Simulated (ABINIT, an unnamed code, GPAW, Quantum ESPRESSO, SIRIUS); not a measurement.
# One calculation of NbAl3, 5 ways

```
Nb Al
1.0
    -1.91698    1.91698    4.29245
     1.91698   -1.91698    4.29245
     1.91698    1.91698   -4.29245
Nb Al
1 3
Cartesian
  0.0000 0.0000 0.0000
  1.9170 0.0000 2.1462
  0.0000 1.9170 2.1462
  0.0000 0.0000 4.2925
```

The cell comes from a database or a generator and needn't be the stable form of this composition.

Alike in all runs: task single point; functional PBEsol; k mesh 10 × 10 × 10; occupations fermi-dirac, width 0.05 eV; no spin polarisation; no spin-orbit coupling. Pressure is positive in compression and, in plane waves, holds the error of the finite cutoff.

```tsv
program and potentials	plane-wave cutoff (eV)	notes	band gap (eV)	pressure (GPa)
ABINIT, PseudoDojo NC SR PBEsol v0.4.1 standard	1116	-	no gap	-1.08
GPAW, PAW data sets generated for this functional	600	-	no gap	-0.87
unnamed code, all-electron LAPW, scalar-relativistic	-	-	no gap	-1.02
Quantum ESPRESSO, GBRV 1.5 PBEsol	612	-	no gap	-1.27
SIRIUS, PseudoDojo 0.4.1 PBEsol standard (scalar relativistic)	1127	-	?	?
```

Problem. Estimate from the other rows what the run with SIRIUS, PseudoDojo 0.4.1 PBEsol standard (scalar relativistic) gave.

Solution. No band gap; pressure -1.07 GPa. The other rows, which needn't bracket it: pressure -1.27 to -0.87.

Timing: PBEsol single point in the unnamed code, 31 s on 2 threads. The hosts were shared, so the times are rough. The unnamed code was a development build. The version of Quantum ESPRESSO was 7.5.
